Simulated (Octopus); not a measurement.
# NaMgF3 under changes of volume

One of the cells (12.334 Å³/atom); the others are scaled copies at fixed shape and fractional positions:

```xyz
5
Lattice="3.9508 0.0000 0.0000 0.0000 3.9508 0.0000 0.0000 0.0000 3.9508" Properties=species:S:1:pos:R:3 pbc="T T T"
Mg    1.9754    1.9754    1.9754
Na    0.0000    0.0000    0.0000
F     0.0000    1.9754    1.9754
F     1.9754    0.0000    1.9754
F     1.9754    1.9754    0.0000
```

The cell comes from a database or a generator and needn't be the stable form of this composition.

```yaml
Program: Octopus 16.4
Functional: PBEsol
Potentials_or_basis: pseudodojo_pbesol (PseudoDojo 0.4, PBEsol)
Grid_spacing: 0.113 Å
k_mesh: 7 × 7 × 7
Occupations: fermi-dirac, width 0.05 eV
Spin: no spin polarisation
```

| volume (Å³/atom) | energy over the lowest point (meV/atom) | gap on the mesh (eV) |
| --- | --- | --- |
| 11.594 | ? | ? |
| 11.840 | 0.00 | 6.09 |
| 12.087 | 0.59 | 5.99 |
| 12.334 | 3.21 | 5.90 |
| 12.581 | 7.94 | 5.81 |
| 12.827 | 13.58 | 5.72 |
| 13.074 | 21.34 | 5.64 |

Problem. What does the run at 11.594 Å³/atom give?

Solution. Energy over the lowest point 2.51 meV/atom; gap on the mesh 6.19 eV.

Worked out: A Birch-Murnaghan fit of order 3 (a polynomial in V^(-2/3)) to the other rows has its minimum at 11.89 Å³/atom with B0 = V·E''(V) = 68 GPa and B' = 4.2. It gives 1.56 meV/atom at 11.594 Å³/atom, against the run's 2.51. A straight line through the other rows of the gap, of slope -4.54 eV per unit of ln V, extrapolates to 6.18 eV, against the run's 6.19.

Energies are extrapolated to zero smearing.

Caveats: an odd mesh through Γ misses points on the zone boundary, where band edges often lie.

Run times: 7 timed runs behind this (PBEsol equation of state; inputs of 5 atoms) took 6.2 to 7.1 min of wall time each (median 6.9 min), on one thread of Arm Neoverse V1. Launch command: `OMP_NUM_THREADS=1 octopus > out.log`. The hosts were shared, so the times are rough.
